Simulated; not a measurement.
# ZrO2 (Fm-3m): notebook

The runs below take ZrO2 through single point, equation of state, with BLYP+D4.

Everything below comes from runs of the program. Logs are shortened: lines on timing, memory, paths and dates and some standing lists are left out, and cuts for length are marked.

### 1 Starting point

Symmetry: Fm-3m, No. 225, cubic system. The conventional cell has a = 5.090 Å, b = 5.090 Å, c = 5.090 Å, α = 90.00°, β = 90.00°, γ = 90.00°. Around Zr (site symmetry m-3m) lie 8 O at 2.20 Å. O (site symmetry -43m) has 4 Zr at 2.20 Å as nearest neighbours.

Measurements of this composition are mostly on another form, of space group No. 14.

### 2 Single point, BLYP+D4, 10.33 Å³/atom (volume scaled by 0.94)

input.yaml reads:

```yaml
crystal:
  lattice:
    - [0.0, 2.4931178683, 2.4931178683]
    - [2.4931178683, 0.0, 2.4931178683]
    - [2.4931178683, 2.4931178683, 0.0]
  atoms:
    - { symbol: Zr, position: [0.0, 0.0, 0.0] }
    - { symbol: O, position: [0.75, 0.75, 0.75] }
    - { symbol: O, position: [0.25, 0.25, 0.25] }
hamiltonian:
  xc: blyp
  pseudopotentials: { kind: paw }
  dispersion: d4
kpoints:
  mp_grid: { grid: [9, 9, 9] }
scf:
  occupations: { method: fermi_dirac, width: 0.05 }
output:
  forces: true
  stress: true
  eigenvalues: true
  write_density: true
  write_potential: true
  elf: true
  volumetric_format: npy
```

Potentials or basis: built-in PAW.

Started as:

```bash
$ dft run input.yaml --threads 2 --pin off --max-ram 5120MiB --backend cpu --events-out ev --progress --plain --runs-dir out
```

Standard output:

```text
Warning: RAYON_NUM_THREADS=2 ignored (pool sized by the plan → 2); use --threads N
Engine: dft, aarch64-unknown-linux-gnu
Pseudopotentials: kind: paw
Pseudopotential: Zr, paw, valence charge 12, recommended cutoff 420 eV (normal), Zr.paw
Pseudopotential: O, paw, valence charge 6, recommended cutoff 420 eV (normal), O.paw
Functional definition: BLYP
  parameter beta = 0.0042
  parameter a = 0.04918
  parameter b = 0.132
  parameter c = 0.2533
  parameter d = 0.349
  exchange = b88_x(beta = beta)
  correlation = lyp_c(a = a, b = b, c = c, d = d)
Crystal: 3 atoms, lattice volume = 30.993 Å³
Basis set: ecut = 420 eV, 609 PW (Γ), exchange–correlation on 48×48×48 points (8 copies of the dense FFT grid, shifted against one another)
Bands: 16, of which v1, the nominal top of the filled ones, is band 12 counted from 1 (11 counted from 0)
Symmetry: 48 space group operations
Space group: Fm-3m (ITA 225), of the structure as read, at distance tolerance 3.1e-5 Å
k-points: 35 of 729
Non-local potential: Zr, projectors of the file, l = 0: 3, l = 1: 2, l = 2: 2, l = 3: 2
Non-local potential: O, projectors of the file, l = 0: 2, l = 1: 2, l = 2: 1
PAW form: soft (Blöchl's): semilocal exchange-correlation on the pseudo side does not see the compensation charge
PAW frozen core: Zr, regenerated for the run's functional, and the local potential with it (the file was generated under x = pbe(κ = 0.804, μ = 0.2195149727645171), c = pbe(β = 0.06672455060314922))
PAW frozen core: O, regenerated for the run's functional, and the local potential with it (the file was generated under x = pbe(κ = 0.804, μ = 0.2195149727645171), c = pbe(β = 0.06672455060314922))
PAW one-centre angular grid: Zr, 590 points (default); XC on 64 Gauss nodes
PAW one-centre angular grid: O, 110 points (default); XC on 64 Gauss nodes
Initial density: superposition of atomic densities (neutral atoms: chi_scale 0, normalization atom), corrected by the library's trained network
Initial wavefunctions: pseudopotential atomic-orbital guess
Functional: x = b88, c = lyp
SCF iter   1: F=—  HF=-5341.730389 eV  |F-HF|=—  |Δ(HF+E_count)|=         —  Δρ=2.62e-2  dr2=1.53e-1  ethr=1.77e-3  ⟨swp⟩=5.6  Hψ=2686  notcnv=0
preconditioner: auto → none  [insulator: Δε(μ)=3.981 eV  Ē_g=17.864 eV  σ=0.050 eV  W_gap=1.00  n_scr=14 (ndim 8)  ℏωp=31.3 eV  f_vac=0.018  D(μ)=0.00/eV (n_scr^D=0)  ε∞_Penn≈4.1]
SCF iter   2: F=—  HF=-5341.707724 eV  |F-HF|=—  |Δ(HF+E_count)|=   2.27e-2  Δρ=1.65e-2  dr2=7.64e-2  ethr=6.36e-4  ⟨swp⟩=2.1  Hψ=1242  notcnv=0
SCF iter   3: F=—  HF=-5341.687956 eV  |F-HF|=—  |Δ(HF+E_count)|=   1.98e-2  Δρ=1.68e-3  dr2=4.38e-4  ethr=3.19e-4  ⟨swp⟩=2.0  Hψ=916  notcnv=0
SCF iter   4: F=—  HF=-5341.687956 eV  |F-HF|=—  |Δ(HF+E_count)|=   7.64e-8  Δρ=3.47e-4  dr2=6.61e-6  ethr=1.82e-6  ⟨swp⟩=2.0  Hψ=980  notcnv=0
SCF iter   5: F=—  HF=-5341.688058 eV  |F-HF|=—  |Δ(HF+E_count)|=   1.02e-4  Δρ=6.60e-5  dr2=5.03e-7  ethr=2.75e-8  ⟨swp⟩=2.1  Hψ=911  notcnv=0
SCF iter   6: F=-5341.688058 eV  HF=-5341.688058 eV  |F-HF|=3.32e-9  |Δ(HF+E_count)|=   4.60e-7  Δρ=1.67e-5  dr2=3.53e-8  ethr=4.17e-10  ⟨swp⟩=9.1  Hψ=4024  notcnv=0
SCF 1 converged in 6 iterations: F = -5341.688058 eV  dr2 = 3.53e-8
SCF converged after 6 iterations
Free energy (F): -5341.688058 eV
Harris-Foulkes:  -5341.688058 eV  (|F-HF|=3.32e-9)
Internal energy: -5341.688058 eV  (E = F + TS)
E sigma→0 (E₀):  -5341.688058 eV
Fermi energy:    15.347710 eV
--- Per-component energies (eV) ---
  E_band       = -27.523034
  E_kinetic    = 695.926751
  E_local      = -1098.903864  (includes V_loc(G=0)·N_el)
  E_nonlocal   = 173.346334
  E_hartree    = 366.945960
  E_xc         = -310.010579
  E_vxc        = -379.675224  (∫ρ·V_xc dr)
  E_paw        = -3291.057170  (= ΣΔE_a)
  E_vpaw       = -152.111519  (= ΣTr[D̂ρ^β])
  E_aug_tail   = 0.005110  (compensation charges beyond the density's cutoff)
  E_ewald      = -1876.758251
  E_disp       = -1.268757  (pairwise vdW)
  E_core_change = 0.086407  (= ΣΔE_core)
  E_smearing   = -0.000000  (= −TS)
  E_closure    = -0.000000  (closes the sum)
  Σ components = -5341.688058   (vs F -5341.688058, Δ=0.00e0)
--- Forces (eV/Å), atoms counted from 1 ---
  atom   1  Zr    -0.00000000     0.00000000     0.00000000
  atom   2  O      0.00000000     0.00000000    -0.00000000
  atom   3  O     -0.00000000    -0.00000000    -0.00000000
  max |Σ_I F_I| component: 4.63e-18 eV/Å
--- Stress (GPa, compression-positive) ---
       20.920200       0.000000       0.000000
        0.000000      20.920200      -0.000000
        0.000000      -0.000000      20.920200
  P = ⅓ Tr σ = 20.9202 GPa (209.202 kbar)
--- Band table (eV; the first three rows and the last of 35) ---
  k-point 0: bands = ["-34.3487", "-12.1360", "-12.1360", "-12.1360", "-4.8539", "-2.0884", "8.0193", "8.0193", "8.0193", "12.9913", "12.9913", "12.9913", "17.1301", "17.1301", "20.8999", "23.6365"]
  k-point 1: bands = ["-34.3413", "-12.2537", "-12.1465", "-12.1465", "-4.6485", "-2.2332", "8.1478", "8.1478", "8.3914", "12.7039", "12.7543", "12.7543", "17.3839", "17.3839", "21.2716", "23.1728"]
  k-point 2: bands = ["-34.3225", "-12.5301", "-12.1730", "-12.1730", "-4.1853", "-2.5107", "8.4764", "8.4764", "9.3045", "12.0768", "12.3002", "12.3002", "17.8132", "17.8132", "21.1705", "23.0152"]
  k-point 34: bands = ["-34.2654", "-12.8026", "-12.6627", "-12.3493", "-2.9856", "-2.8459", "8.5102", "8.9540", "10.8035", "11.2384", "12.2296", "13.1701", "18.2371", "18.4468", "20.4158", "20.6061"]
```

rho_z.tsv:

```text
# z_ang	rho[e/angstrom^3]
# format = dft-planar-average/11
# lattice	0.000000000	2.493117868	2.493117868
# lattice	2.493117868	0.000000000	2.493117868
# lattice	2.493117868	2.493117868	0.000000000
# sites	3
# site	40	0.000000000	0.000000000	0.000000000
# site	8	3.739676802	3.739676802	3.739676802
# site	8	1.246558934	1.246558934	1.246558934
0.000000	9.887966e-1
0.146908	9.999741e-1
0.293817	1.026337e0
0.440725	1.047075e0
0.587634	1.037905e0
0.734542	9.872843e-1
[... 16 lines left out ...]
3.231984	1.026337e0
3.378893	9.999741e-1
```

v_z.tsv:

```text
# z_ang	v_es[eV]	v_tot[eV]
# format = dft-planar-average/11
# xc	blyp
# density_cutoff_ev	1680
# datasets	Zr=:simpson_from_first_knot:soft:shift=-149815	O=:simpson_from_first_knot:soft:shift=-70409
# lattice	0.000000000	2.493117868	2.493117868
# lattice	2.493117868	0.000000000	2.493117868
# lattice	2.493117868	2.493117868	0.000000000
# sites	3
# site	40	0.000000000	0.000000000	0.000000000
# site	8	3.739676802	3.739676802	3.739676802
# site	8	1.246558934	1.246558934	1.246558934
0.000000	-7.265368e-1	-1.436380e1
0.146908	-9.352572e-1	-1.456354e1
0.293817	-9.723682e-1	-1.456746e1
0.440725	-3.907945e-1	-1.378368e1
0.587634	7.571476e-1	-1.222556e1
0.734542	2.410386e0	-1.001801e1
[... 16 lines left out ...]
3.231984	-9.723682e-1	-1.456746e1
3.378893	-9.352572e-1	-1.456354e1
```

It took 1.1 s on 2 threads of Arm Neoverse V1, shared host; peak memory 0.27 GiB.

What came out:

```
Free energy            : -5341.6881 eV
Pressure               : 20.9 GPa
Band gap on the k mesh : 3.65 eV, indirect (least direct gap 4.14 eV)
```

Caveat: odd divisions of the mesh miss points on the zone boundary, where band edges often lie, so the gap on the mesh can be too wide; the pressure holds a Pulay correction of +1.0 GPa for the finite cutoff; the PAW data sets come from PBE, with cores solved anew for the run's functional, which leaves a small shift of forces and pressure.

### 3 Single point, BLYP+D4, 10.55 Å³/atom (volume scaled by 0.96)

input.yaml: that of step 2 with these lines changed.

```diff
@@ -2,5 +2,5 @@
   lattice:
-    - [0.0, 2.4931178683, 2.4931178683]
-    - [2.4931178683, 0.0, 2.4931178683]
-    - [2.4931178683, 2.4931178683, 0.0]
+    - [0.0, 2.5106756148, 2.5106756148]
+    - [2.5106756148, 0.0, 2.5106756148]
+    - [2.5106756148, 2.5106756148, 0.0]
   atoms:
@@ -21,5 +21 @@
   eigenvalues: true
-  write_density: true
-  write_potential: true
-  elf: true
-  volumetric_format: npy
```

Potentials or basis: built-in PAW.

Started as:

```bash
$ dft run input.yaml --threads 2 --pin off --max-ram 5120MiB --backend cpu --events-out ev --progress --plain --runs-dir out
```

Wall time 0.92 s (2 threads of Arm Neoverse V1, shared host); peak memory 0.27 GiB.

Results (log left out):

| Quantity | Value |
| --- | --- |
| Free energy | -5341.7610 eV |
| Pressure | 14.5 GPa |
| Band gap on the k mesh | 3.59 eV, indirect (least direct gap 4.07 eV) |

Caveat: odd divisions of the mesh miss points on the zone boundary, where band edges often lie, so the gap on the mesh can be too wide; the pressure holds a Pulay correction of +0.9 GPa for the finite cutoff; the PAW data sets come from PBE, with cores solved anew for the run's functional, which leaves a small shift of forces and pressure.

### 4 Single point, BLYP+D4, 10.77 Å³/atom (volume scaled by 0.98)

input.yaml: that of step 3 with these lines changed.

```diff
@@ -2,5 +2,5 @@
   lattice:
-    - [0.0, 2.5106756148, 2.5106756148]
-    - [2.5106756148, 0.0, 2.5106756148]
-    - [2.5106756148, 2.5106756148, 0.0]
+    - [0.0, 2.5279911663, 2.5279911663]
+    - [2.5279911663, 0.0, 2.5279911663]
+    - [2.5279911663, 2.5279911663, 0.0]
   atoms:
```

Started as:

```bash
$ dft run input.yaml --threads 2 --pin off --max-ram 5120MiB --backend cpu --events-out ev --progress --plain --runs-dir out
```

Wall time 0.92 s (2 threads of Arm Neoverse V1, shared host); peak memory 0.27 GiB.

It converged, with:

```
Free energy            : -5341.8085 eV
Pressure               : 8.7 GPa
Band gap on the k mesh : 3.52 eV, indirect (least direct gap 4.00 eV)
```

Caveat: odd divisions of the mesh miss points on the zone boundary, where band edges often lie, so the gap on the mesh can be too wide; the pressure holds a Pulay correction of +0.9 GPa for the finite cutoff; the PAW data sets come from PBE, with cores solved anew for the run's functional, which leaves a small shift of forces and pressure.

### 5 Single point, BLYP+D4, 10.99 Å³/atom

input.yaml: that of step 4 with these lines changed.

```diff
@@ -2,5 +2,5 @@
   lattice:
-    - [0.0, 2.5279911663, 2.5279911663]
-    - [2.5279911663, 0.0, 2.5279911663]
-    - [2.5279911663, 2.5279911663, 0.0]
+    - [0.0, 2.5450727058, 2.5450727058]
+    - [2.5450727058, 0.0, 2.5450727058]
+    - [2.5450727058, 2.5450727058, 0.0]
   atoms:
```

Started as:

```bash
$ dft run input.yaml --threads 2 --pin off --max-ram 5120MiB --backend cpu --events-out ev --progress --plain --runs-dir out
```

It took 0.93 s on 2 threads of Arm Neoverse V1, shared host; peak memory 0.27 GiB.

Results (log left out):

| Quantity | Value |
| --- | --- |
| Free energy | -5341.8334 eV |
| Pressure | 3.5 GPa |
| Band gap on the k mesh | 3.46 eV, indirect (least direct gap 3.94 eV) |

Caveat: odd divisions of the mesh miss points on the zone boundary, where band edges often lie, so the gap on the mesh can be too wide; the pressure holds a Pulay correction of +0.9 GPa for the finite cutoff; the PAW data sets come from PBE, with cores solved anew for the run's functional, which leaves a small shift of forces and pressure.

### 6 Single point, BLYP+D4, 11.21 Å³/atom (volume scaled by 1.02)

input.yaml: that of step 5 with these lines changed.

```diff
@@ -2,5 +2,5 @@
   lattice:
-    - [0.0, 2.5450727058, 2.5450727058]
-    - [2.5450727058, 0.0, 2.5450727058]
-    - [2.5450727058, 2.5450727058, 0.0]
+    - [0.0, 2.5619279831, 2.5619279831]
+    - [2.5619279831, 0.0, 2.5619279831]
+    - [2.5619279831, 2.5619279831, 0.0]
   atoms:
```

Potentials or basis: built-in PAW.

Started as:

```bash
$ dft run input.yaml --threads 2 --pin off --max-ram 5120MiB --backend cpu --events-out ev --progress --plain --runs-dir out
```

Run time: 0.95 s. Hardware: 2 threads of Arm Neoverse V1, shared host; peak memory 0.28 GiB.

The run converged. Its results:

```
Free energy            : -5341.8379 eV
Pressure               : -1.2 GPa
Band gap on the k mesh : 3.40 eV, indirect (least direct gap 3.87 eV)
```

Caveat: odd divisions of the mesh miss points on the zone boundary, where band edges often lie, so the gap on the mesh can be too wide; the pressure holds a Pulay correction of +0.8 GPa for the finite cutoff; the PAW data sets come from PBE, with cores solved anew for the run's functional, which leaves a small shift of forces and pressure.

### 7 Single point, BLYP+D4, 11.43 Å³/atom (volume scaled by 1.04)

input.yaml: that of step 6 with these lines changed.

```diff
@@ -2,5 +2,5 @@
   lattice:
-    - [0.0, 2.5619279831, 2.5619279831]
-    - [2.5619279831, 0.0, 2.5619279831]
-    - [2.5619279831, 2.5619279831, 0.0]
+    - [0.0, 2.5785643453, 2.5785643453]
+    - [2.5785643453, 0.0, 2.5785643453]
+    - [2.5785643453, 2.5785643453, 0.0]
   atoms:
@@ -21 +21,5 @@
   eigenvalues: true
+  write_density: true
+  write_potential: true
+  elf: true
+  volumetric_format: npy
```

Started as:

```bash
$ dft run input.yaml --threads 2 --pin off --max-ram 5120MiB --backend cpu --events-out ev --progress --plain --runs-dir out
```

Wall time 1.1 s (2 threads of Arm Neoverse V1, shared host); peak memory 0.29 GiB.

The run converged. Its results:

- Free energy: -5341.8238 eV
- Pressure: -5.5 GPa
- Band gap on the k mesh: 3.34 eV, indirect (least direct gap 3.81 eV)

Caveat: odd divisions of the mesh miss points on the zone boundary, where band edges often lie, so the gap on the mesh can be too wide; the pressure holds a Pulay correction of +0.8 GPa for the finite cutoff; the PAW data sets come from PBE, with cores solved anew for the run's functional, which leaves a small shift of forces and pressure.

### 8 Single point, BLYP+D4, 11.65 Å³/atom (volume scaled by 1.06)

input.yaml: that of step 7 with these lines changed.

```diff
@@ -2,5 +2,5 @@
   lattice:
-    - [0.0, 2.5785643453, 2.5785643453]
-    - [2.5785643453, 0.0, 2.5785643453]
-    - [2.5785643453, 2.5785643453, 0.0]
+    - [0.0, 2.5949887648, 2.5949887648]
+    - [2.5949887648, 0.0, 2.5949887648]
+    - [2.5949887648, 2.5949887648, 0.0]
   atoms:
```

Started as:

```bash
$ dft run input.yaml --threads 2 --pin off --max-ram 5120MiB --backend cpu --events-out ev --progress --plain --runs-dir out
```

It took 1.3 s on 2 threads of Arm Neoverse V1, shared host; peak memory 0.28 GiB.

It converged, with:

| Property | Result |
| --- | --- |
| Free energy | -5341.7933 eV |
| Pressure | -9.3 GPa |
| Band gap on the k mesh | 3.29 eV, indirect (least direct gap 3.74 eV) |

Caveat: odd divisions of the mesh miss points on the zone boundary, where band edges often lie, so the gap on the mesh can be too wide; the pressure holds a Pulay correction of +0.8 GPa for the finite cutoff; the PAW data sets come from PBE, with cores solved anew for the run's functional, which leaves a small shift of forces and pressure.

### 9 Equation of state, BLYP+D4

Potentials or basis: built-in PAW.

This step only gathers the single runs of the series.

What came out:

* Equilibrium volume: 11.15 Å³/atom
* Bulk modulus: 233 GPa
* Pressure derivative of the bulk modulus: 4.4

Energy against volume, from the lowest point:
| volume (Å³/atom) | energy (meV/atom) |
| --- | --- |
| 10.331 | 49.93 |
| 10.551 | 25.61 |
| 10.770 | 9.78 |
| 10.990 | 1.48 |
| 11.210 | 0.00 |
| 11.430 | 4.70 |
| 11.650 | 14.87 |

Caveat: the potentials were made for another functional, which shifts forces and pressure.
